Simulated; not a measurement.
# HgS (P3_221): a series of runs

The runs below take HgS through single point, with PBEsol.

Program: an electronic-structure code. These are calculated values, not measurements. Logs are shortened: lines on timing, memory, paths and dates and some standing lists are left out, and cuts for length are marked.

### Step 1. Starting point

Symmetry: P3_221, No. 154, trigonal system. Conventional cell: a = 4.145 Å, b = 4.145 Å, c = 9.496 Å, α = 90.00°, β = 90.00°, γ = 120.00°. Hg (site symmetry 2) is surrounded by 2 S at 2.37 Å. S (site symmetry 2) has 2 Hg at 2.37 Å as nearest neighbours.

Measurements of this composition are mostly on another form, of space group No. 152.

### Step 2. Single point, PBEsol, 22.14 Å³/atom (volume scaled by 0.94)

File input.yaml:

```yaml
crystal:
  lattice:
    - [4.0603844206, 0.0, 0.0]
    - [-2.0301922103, 3.5163960574, 0.0]
    - [0.0, 0.0, 9.3021496884]
  atoms:
    - { symbol: Hg, position: [0.2802, 0.2802, 0.0] }
    - { symbol: Hg, position: [0.0, 0.7198, 0.3333333333] }
    - { symbol: Hg, position: [0.7198, 0.0, 0.6666666667] }
    - { symbol: S, position: [0.5111, 0.5111, 0.5] }
    - { symbol: S, position: [0.0, 0.4889, 0.8333333333] }
    - { symbol: S, position: [0.4889, 0.0, 0.1666666667] }
kpoints:
  mp_grid: { grid: [8, 8, 3] }
scf:
  occupations: { method: fermi_dirac, width: 0.05 }
hamiltonian:
  xc: pbesol
  pseudopotentials: { kind: all_electron, lapw: { basis_error: 0.001 } }
output:
  forces: true
  stress: true
  eigenvalues: true
```

Potentials or basis: all-electron LAPW, scalar-relativistic.

Run with:

```console
$ dft run input.yaml --threads 4 --pin off --max-ram 12288MiB --backend cpu --events-out ev --progress --plain --runs-dir out
```

Log:

```text
Warning: RAYON_NUM_THREADS=4 ignored (pool sized by the plan → 4); use --threads N
LAPW: plane waves up to 8.987 Å⁻¹, error target 1.0e-3 eV per atom; small_component_spin mean_spin; S in spheres of 1.004 Å, 14 of its electrons in bands, Dirac shells []; Hg in spheres of 1.315 Å, 44 of its electrons in bands, Dirac shells [] (how accurate: hamiltonian.pseudopotentials.lapw.basis_error, Limitations)
Engine: dft, x86_64-unknown-linux-gnu
Pseudopotentials: kind: all_electron
Pseudopotential: Hg, LAPW, valence charge 44, lapw/all_electron/scalar/gaussian/Hg, Koelling and Harmon's equation, gaussian nucleus
Pseudopotential: S, LAPW, valence charge 14, lapw/all_electron/scalar/gaussian/S, Koelling and Harmon's equation, gaussian nucleus
Functional definition: PBEsol
  exchange = pbesol_x
  correlation = pbesol_c
Crystal: 6 atoms, lattice volume = 132.815 Å³
Basis set: ecut = 307.74549738706696 eV, 1641 PW (Γ), exchange–correlation at level 2
Bands: 105, of which v1, the nominal top of the filled ones, is band 87 counted from 1 (86 counted from 0)
Symmetry: 6 space group operations
Space group: P3221 (ITA 154), of the structure as read, at distance tolerance 5.1e-5 Å
k-points: 25 of 192 (time reversal used)
Non-local potential: Hg, projectors of the file, none
Non-local potential: S, projectors of the file, none
Initial density: superposition of atomic densities (chi_scale 0.1, normalization cell, long waves kept (reshape's long-wave potential 0.00 eV rms))
Initial wavefunctions: plane waves of lowest kinetic energy (no species holds an atomic orbital)
Functional: x = pbesol(κ = 0.804, μ = 0.12345679012345678), c = pbesol(β = 0.046)
iter 1 solved again at ethr=2.30e-3 eV; its pass at ethr=1.00e-1 eV (dr2=3.99e0 eV) is discarded
SCF iter   1: F=—  HF=-1633592.457275 eV  |F-HF|=—  |Δ(HF+E_count)|=         —  Δρ=3.93e-2  dr2=4.00e0  ethr=2.30e-3  ⟨swp⟩=2.0  Hψ=16437  notcnv=0
preconditioner: auto → Resta (q_TF=auto, 2.854 Å⁻¹)  ε∞=4.3  [insulator: Δε(μ)=1.880 eV  Ē_g=13.104 eV  σ=0.050 eV  W_gap=1.00  n_scr=50 (ndim 8)  ℏωp=23.7 eV  f_vac=0.178  D(μ)=0.00/eV (n_scr^D=0)  ε∞_Penn≈4.3]
SCF iter   2: F=—  HF=-1633590.937966 eV  |F-HF|=—  |Δ(HF+E_count)|=    1.52e0  Δρ=1.52e-2  dr2=5.22e-1  ethr=2.30e-3  ⟨swp⟩=3.0  Hψ=7895  notcnv=0
SCF iter   3: F=—  HF=-1633590.808076 eV  |F-HF|=—  |Δ(HF+E_count)|=   1.30e-1  Δρ=9.29e-3  dr2=2.01e-1  ethr=3.00e-4  ⟨swp⟩=2.0  Hψ=7728  notcnv=0
iter 4 solved again at ethr=6.35e-6 eV; its pass at ethr=1.16e-4 eV (dr2=1.11e-2 eV) is discarded
SCF iter   4: F=—  HF=-1633590.757483 eV  |F-HF|=—  |Δ(HF+E_count)|=         —  Δρ=2.79e-3  dr2=1.10e-2  ethr=6.35e-6  ⟨swp⟩=2.0  Hψ=12784  notcnv=0
the basis was enlarged: its passes take 836.5 KiB over the memory plan, 4 of 4 planned eigensolver slots
SCF iter   5: F=—  HF=-1633590.754288 eV  |F-HF|=—  |Δ(HF+E_count)|=   3.20e-3  Δρ=8.42e-4  dr2=8.27e-4  ethr=6.34e-6  ⟨swp⟩=2.0  Hψ=7305  notcnv=0
SCF iter   6: F=—  HF=-1633590.754558 eV  |F-HF|=—  |Δ(HF+E_count)|=   2.70e-4  Δρ=2.71e-4  dr2=1.21e-4  ethr=4.76e-7  ⟨swp⟩=2.0  Hψ=7305  notcnv=0
SCF iter   7: F=—  HF=-1633590.754591 eV  |F-HF|=—  |Δ(HF+E_count)|=   3.31e-5  Δρ=6.23e-5  dr2=7.78e-6  ethr=6.94e-8  ⟨swp⟩=2.4  Hψ=7323  notcnv=0
SCF iter   8: F=—  HF=-1633590.754590 eV  |F-HF|=—  |Δ(HF+E_count)|=   1.02e-6  Δρ=1.64e-5  dr2=4.59e-7  ethr=4.47e-9  ⟨swp⟩=3.0  Hψ=7478  notcnv=0
SCF iter   9: F=-1633590.754590 eV  HF=-1633590.754590 eV  |F-HF|=2.65e-8  |Δ(HF+E_count)|=   2.20e-7  Δρ=5.48e-6  dr2=4.64e-8  ethr=2.64e-10  ⟨swp⟩=3.0  Hψ=7519  notcnv=0
SCF 1 converged in 9 iterations: F = -1633590.754590 eV  dr2 = 4.64e-8
SCF converged after 9 iterations
Free energy (F): -1633590.754590 eV
Harris-Foulkes:  -1633590.754590 eV  (|F-HF|=2.65e-8)
Internal energy: -1633590.754590 eV  (E = F + TS)
E sigma→0 (E₀):  -1633590.754590 eV
Entropy (-TS):   -0.000000 eV (-0.000 meV/atom)
Fermi energy:    12.742492 eV
--- Per-component energies (eV) ---
  E_band       = -18210.035860
  E_kinetic    = 1864202.391571
  E_xc         = -32008.856094
  E_electrostatic = -3465784.290067  (all electrons and nuclei)
  E_smearing   = -0.000000  (= −TS)
  E_closure    = 0.000000  (closes the sum)
  E_atoms      = -1633575.069000  (free atoms, spherical and without spin; not in F)
  Σ components = -1633590.754590   (vs F -1633590.754590, Δ=0.00e0)
  Basis errors (estimates in eV, not in F): energy 5.1e-4 per atom: plane waves 4.8e-4 (2.8e-4 summed), levels above the bands 8.2e-97, relativity 6.3e-9, radial functions 3.6e-5, core shells 1.3e-7; eigenvalues (radial functions only) 1.9e-6; not estimated: angular momenta, meshes, grids; target (lapw.basis_error) 1.0e-3; muffin-tin radii S 1.004 Å, Hg 1.315 Å
--- Forces (eV/Å), atoms counted from 1 ---
  atom   1  Hg     0.02216797     0.03839605     0.00000000
  atom   2  Hg     0.02216797    -0.03839605     0.00000000
  atom   3  Hg    -0.04433594     0.00000000     0.00000000
  atom   4  S     -0.37920906    -0.65680936     0.00000000
  atom   5  S     -0.37920906     0.65680936     0.00000000
  atom   6  S      0.75841813    -0.00000000     0.00000000
  max |Σ_I F_I| component: 1.39e-16 eV/Å
--- Stress (GPa, compression-positive) ---
        4.894785      -0.000000       0.000000
       -0.000000       4.894785       0.000000
        0.000000       0.000000       6.349264
  P = ⅓ Tr σ = 5.3796 GPa (53.796 kbar)
--- Band table (eV; the first three rows and the last of 25) ---
  k-point 0: bands = ["-332.6492", "-332.6492", "-332.6492", "-332.6442", "-332.6442", "-332.6442", "-332.5920", "-332.5920", "-332.5920", "-332.5908", "-332.5908", "-332.5908", "-332.5862", "-332.5862", "-332.5862", "-192.8631", "-192.8631", "-192.8631", "-137.9790", "-137.9790", "-137.9790", "-137.9348", "-137.9348", "-137.9348", "-137.8452", "-137.8452", "-137.8452", "-102.5773", "-102.5773", "-102.5773", "-80.5664", "-80.5664", "-80.5664", "-80.5661", "-80.5661", "-80.5661", "-80.5280", "-80.5280", "-80.5280", "-80.5231", "-80.5231", "-80.5231", "-80.5197", "-80.5197", "-80.5197", "-80.5161", "-80.5161", "-80.5161", "-80.5141", "-80.5141", "-80.5141", "-51.1363", "-51.1363", "-51.1345", "-50.9142", "-50.9138", "-50.9138", "-50.8958", "-50.8958", "-50.8951", "-1.9315", "-0.8250", "-0.8250", "4.2377", "4.2377", "4.7192", "4.7472", "4.7472", "5.1235", "5.2700", "5.3764", "5.3764", "5.6556", "5.6556", "5.7802", "5.7802", "5.8564", "5.8594", "7.5211", "7.5211", "9.8643", "10.3147", "10.3147", "10.5502", "11.4942", "11.8822", "11.8822", "13.4786", "15.1940", "15.1940", "16.9344", "16.9344", "17.3885", "18.4140", "18.4140", "19.4208", "20.2801", "21.2971", "21.2971", "21.7136", "21.7136", "21.9836", "22.3713", "22.3713", "22.4229"]
  k-point 1: bands = ["-332.6492", "-332.6492", "-332.6492", "-332.6442", "-332.6442", "-332.6442", "-332.5920", "-332.5920", "-332.5920", "-332.5908", "-332.5908", "-332.5908", "-332.5862", "-332.5862", "-332.5862", "-192.8631", "-192.8631", "-192.8631", "-137.9790", "-137.9790", "-137.9790", "-137.9348", "-137.9348", "-137.9348", "-137.8452", "-137.8452", "-137.8452", "-102.5773", "-102.5773", "-102.5773", "-80.5664", "-80.5664", "-80.5664", "-80.5661", "-80.5661", "-80.5661", "-80.5280", "-80.5280", "-80.5280", "-80.5231", "-80.5231", "-80.5231", "-80.5197", "-80.5197", "-80.5197", "-80.5161", "-80.5161", "-80.5161", "-80.5141", "-80.5141", "-80.5141", "-51.1368", "-51.1355", "-51.1347", "-50.9142", "-50.9140", "-50.9137", "-50.8961", "-50.8955", "-50.8952", "-1.7910", "-1.3923", "-0.3306", "3.6306", "4.5580", "4.6451", "4.8588", "4.9905", "5.1805", "5.2023", "5.2832", "5.4019", "5.6720", "5.6950", "5.7176", "5.7857", "5.8559", "5.8874", "7.4278", "8.0151", "9.0432", "10.3501", "10.3953", "10.5614", "11.7813", "11.7894", "11.9382", "13.9462", "14.7029", "14.9062", "16.9612", "17.4981", "17.7388", "17.8619", "19.1657", "19.3052", "20.2983", "20.6005", "20.8521", "21.0289", "21.2164", "21.9863", "22.3708", "22.5679", "23.0579"]
  k-point 2: bands = ["-332.6492", "-332.6492", "-332.6492", "-332.6442", "-332.6442", "-332.6442", "-332.5920", "-332.5920", "-332.5920", "-332.5908", "-332.5908", "-332.5908", "-332.5862", "-332.5862", "-332.5862", "-192.8631", "-192.8631", "-192.8631", "-137.9790", "-137.9790", "-137.9790", "-137.9348", "-137.9348", "-137.9348", "-137.8452", "-137.8452", "-137.8452", "-102.5773", "-102.5773", "-102.5773", "-80.5664", "-80.5664", "-80.5664", "-80.5661", "-80.5661", "-80.5661", "-80.5280", "-80.5280", "-80.5280", "-80.5231", "-80.5231", "-80.5231", "-80.5197", "-80.5197", "-80.5197", "-80.5161", "-80.5161", "-80.5161", "-80.5141", "-80.5141", "-80.5141", "-51.1363", "-51.1363", "-51.1345", "-50.9143", "-50.9139", "-50.9138", "-50.8959", "-50.8958", "-50.8951", "-1.8467", "-0.8137", "-0.7867", "4.1864", "4.2155", "4.7280", "4.8041", "4.8983", "5.1337", "5.2838", "5.3901", "5.3997", "5.6398", "5.6595", "5.7413", "5.7962", "5.8675", "5.8966", "7.5364", "7.6096", "9.3216", "9.7003", "10.2946", "10.8714", "11.2447", "11.5748", "11.7858", "13.7378", "15.6086", "15.6911", "16.2753", "16.5400", "17.5165", "18.3192", "18.3886", "19.2908", "20.2532", "20.8002", "21.2910", "21.4439", "21.8002", "22.3606", "22.4553", "22.7208", "23.1699"]
  k-point 24: bands = ["-332.6492", "-332.6492", "-332.6492", "-332.6442", "-332.6442", "-332.6442", "-332.5920", "-332.5920", "-332.5920", "-332.5908", "-332.5908", "-332.5908", "-332.5862", "-332.5862", "-332.5862", "-192.8631", "-192.8631", "-192.8631", "-137.9790", "-137.9790", "-137.9790", "-137.9348", "-137.9348", "-137.9348", "-137.8452", "-137.8452", "-137.8452", "-102.5773", "-102.5773", "-102.5773", "-80.5664", "-80.5664", "-80.5664", "-80.5661", "-80.5661", "-80.5661", "-80.5280", "-80.5280", "-80.5280", "-80.5231", "-80.5231", "-80.5231", "-80.5197", "-80.5197", "-80.5197", "-80.5161", "-80.5161", "-80.5161", "-80.5141", "-80.5141", "-80.5141", "-51.1371", "-51.1358", "-51.1351", "-50.9147", "-50.9145", "-50.9142", "-50.8959", "-50.8958", "-50.8957", "-1.1232", "-0.9154", "-0.4464", "3.8245", "4.6836", "4.8698", "4.9967", "5.0762", "5.2264", "5.3421", "5.4840", "5.5669", "5.7560", "5.7946", "5.8528", "5.9016", "5.9644", "6.1625", "7.3463", "7.6277", "7.8988", "8.7239", "8.9917", "9.5611", "9.9795", "10.2202", "11.3048", "14.5183", "14.8745", "15.4576", "16.4801", "17.1147", "17.4212", "18.1668", "18.7484", "19.2958", "20.1348", "20.7929", "21.7485", "22.3693", "22.8140", "23.6423", "23.7428", "24.3314", "24.5010"]
```

Run time: 51 s. Hardware: 4 threads of Intel Xeon Platinum 8488C (Sapphire Rapids), shared host; peak memory 1.1 GiB.

What came out:

* Free energy: -1633590.7546 eV
* Pressure: 5.4 GPa
* Largest force: 0.758 eV/Å
* Band gap on the k mesh: 1.54 eV, indirect (least direct gap 1.60 eV)

Caveat: spin-orbit coupling is left out, which moves the levels of the heavy elements; an odd mesh through Γ misses points on the zone boundary, where band edges often lie.

### Step 3. Single point, PBEsol, 22.61 Å³/atom (volume scaled by 0.96)

input.yaml: that of step 2 with these lines changed.

```diff
@@ -2,5 +2,5 @@
   lattice:
-    - [4.0603844206, 0.0, 0.0]
-    - [-2.0301922103, 3.5163960574, 0.0]
-    - [0.0, 0.0, 9.3021496884]
+    - [4.0889796192, 0.0, 0.0]
+    - [-2.0444898096, 3.5411602258, 0.0]
+    - [0.0, 0.0, 9.3676599431]
   atoms:
```

Potentials or basis: all-electron LAPW, scalar-relativistic.

Run with:

```console
$ dft run input.yaml --threads 4 --pin off --max-ram 12288MiB --backend cpu --events-out ev --progress --plain --runs-dir out
```

Wall time 49 s (4 threads of Intel Xeon Platinum 8488C (Sapphire Rapids), shared host); peak memory 1.1 GiB.

It converged, with:

```
Free energy            : -1633590.8329 eV
Pressure               : 3.5 GPa
Largest force          : 0.545 eV/Å
Band gap on the k mesh : 1.48 eV, indirect (least direct gap 1.52 eV)
```

Caveat: spin-orbit coupling is left out, which moves the levels of the heavy elements; an odd mesh through Γ misses points on the zone boundary, where band edges often lie.

### Step 4. Single point, PBEsol, 23.08 Å³/atom (volume scaled by 0.98)

input.yaml: that of step 3 with these lines changed.

```diff
@@ -2,5 +2,5 @@
   lattice:
-    - [4.0889796192, 0.0, 0.0]
-    - [-2.0444898096, 3.5411602258, 0.0]
-    - [0.0, 0.0, 9.3676599431]
+    - [4.1171803698, 0.0, 0.0]
+    - [-2.0585901849, 3.5655827923, 0.0]
+    - [0.0, 0.0, 9.432266536]
   atoms:
```

Run with:

```console
$ dft run input.yaml --threads 4 --pin off --max-ram 12288MiB --backend cpu --events-out ev --progress --plain --runs-dir out
```

Wall time 50 s (4 threads of Intel Xeon Platinum 8488C (Sapphire Rapids), shared host); peak memory 1.1 GiB.

The run converged. Its results:

```
Free energy            : -1633590.8807 eV
Pressure               : 1.9 GPa
Largest force          : 0.348 eV/Å
Band gap on the k mesh : 1.41 eV, indirect (least direct gap 1.45 eV)
```

Caveat: spin-orbit coupling is left out, which moves the levels of the heavy elements; an odd mesh through Γ misses points on the zone boundary, where band edges often lie.

### Step 5. Single point, PBEsol, 23.55 Å³/atom

input.yaml: that of step 4 with these lines changed.

```diff
@@ -2,5 +2,5 @@
   lattice:
-    - [4.1171803698, 0.0, 0.0]
-    - [-2.0585901849, 3.5655827923, 0.0]
-    - [0.0, 0.0, 9.432266536]
+    - [4.145, 0.0, 0.0]
+    - [-2.0725, 3.5896752987, 0.0]
+    - [0.0, 0.0, 9.496]
   atoms:
```

Run with:

```console
$ dft run input.yaml --threads 4 --pin off --max-ram 12288MiB --backend cpu --events-out ev --progress --plain --runs-dir out
```

Run time: 50 s. Hardware: 4 threads of Intel Xeon Platinum 8488C (Sapphire Rapids), shared host; peak memory 1.1 GiB.

The run converged. Its results:

| Item | Value |
| --- | --- |
| Free energy | -1633590.9013 eV |
| Pressure | 0.5 GPa |
| Largest force | 0.167 eV/Å |
| Band gap on the k mesh | 1.36 eV, indirect (least direct gap 1.39 eV) |

Caveat: spin-orbit coupling is left out, which moves the levels of the heavy elements; an odd mesh through Γ misses points on the zone boundary, where band edges often lie.

### Step 6. Single point, PBEsol, 24.02 Å³/atom (volume scaled by 1.02)

input.yaml: that of step 5 with these lines changed.

```diff
@@ -2,5 +2,5 @@
   lattice:
-    - [4.145, 0.0, 0.0]
-    - [-2.0725, 3.5896752987, 0.0]
-    - [0.0, 0.0, 9.496]
+    - [4.1724511311, 0.0, 0.0]
+    - [-2.0862255656, 3.6134486756, 0.0]
+    - [0.0, 0.0, 9.55888925]
   atoms:
```

Potentials or basis: all-electron LAPW, scalar-relativistic.

Run with:

```console
$ dft run input.yaml --threads 4 --pin off --max-ram 12288MiB --backend cpu --events-out ev --progress --plain --runs-dir out
```

Wall time 47 s (4 threads of Intel Xeon Platinum 8488C (Sapphire Rapids), shared host); peak memory 1.1 GiB.

It converged, with:

```yaml
Free_energy: -1633590.8980 eV
Pressure: -0.8 GPa
Largest_force: 0.031 eV/Å
Band_gap_on_the_k_mesh: 1.30 eV, indirect (least direct gap 1.33 eV)
```

Caveat: spin-orbit coupling is left out, which moves the levels of the heavy elements; an odd mesh through Γ misses points on the zone boundary, where band edges often lie.

### Step 7. Single point, PBEsol, 24.49 Å³/atom (volume scaled by 1.04)

input.yaml: that of step 6 with these lines changed.

```diff
@@ -2,5 +2,5 @@
   lattice:
-    - [4.1724511311, 0.0, 0.0]
-    - [-2.0862255656, 3.6134486756, 0.0]
-    - [0.0, 0.0, 9.55888925]
+    - [4.1995457288, 0.0, 0.0]
+    - [-2.0997728644, 3.6369132855, 0.0]
+    - [0.0, 0.0, 9.6209616987]
   atoms:
```

Run with:

```console
$ dft run input.yaml --threads 4 --pin off --max-ram 12288MiB --backend cpu --events-out ev --progress --plain --runs-dir out
```

Run time: 48 s. Hardware: 4 threads of Intel Xeon Platinum 8488C (Sapphire Rapids), shared host; peak memory 1.1 GiB.

The run converged. Its results:

* Free energy: -1633590.8732 eV
* Pressure: -2.0 GPa
* Largest force: 0.154 eV/Å
* Band gap on the k mesh: 1.25 eV, indirect (least direct gap 1.27 eV)

Caveat: spin-orbit coupling is left out, which moves the levels of the heavy elements; an odd mesh through Γ misses points on the zone boundary, where band edges often lie.

### Step 8. Single point, PBEsol, 24.96 Å³/atom (volume scaled by 1.06)

input.yaml: that of step 7 with these lines changed.

```diff
@@ -2,5 +2,5 @@
   lattice:
-    - [4.1995457288, 0.0, 0.0]
-    - [-2.0997728644, 3.6369132855, 0.0]
-    - [0.0, 0.0, 9.6209616987]
+    - [4.2262951489, 0.0, 0.0]
+    - [-2.1131475745, 3.6600789629, 0.0]
+    - [0.0, 0.0, 9.6822433617]
   atoms:
```

Run with:

```console
$ dft run input.yaml --threads 4 --pin off --max-ram 12288MiB --backend cpu --events-out ev --progress --plain --runs-dir out
```

Wall time 53 s (4 threads of Intel Xeon Platinum 8488C (Sapphire Rapids), shared host); peak memory 1.1 GiB.

Results (log left out):

* Free energy: -1633590.8295 eV
* Pressure: -3.0 GPa
* Largest force: 0.296 eV/Å
* Band gap on the k mesh: 1.20 eV, indirect (least direct gap 1.22 eV)

Caveat: spin-orbit coupling is left out, which moves the levels of the heavy elements; an odd mesh through Γ misses points on the zone boundary, where band edges often lie.

### Step 9. For comparison

An earlier run on the cell as given: functional PBEsol; potentials or basis all-electron LAPW, scalar-relativistic; cutoff 292 eV (chosen from the basis error); basis error allowed 0.001 eV/atom; k mesh 8 × 8 × 3; occupations fermi-dirac, width 0.05 eV; no spin polarisation.

- Pressure: 0.5 GPa
- Largest force: 0.167 eV/Å
- Band gap on the k mesh: 1.36 eV, indirect (least direct gap 1.39 eV)
- Loewdin charges: Hg +1.02; S -0.84 e
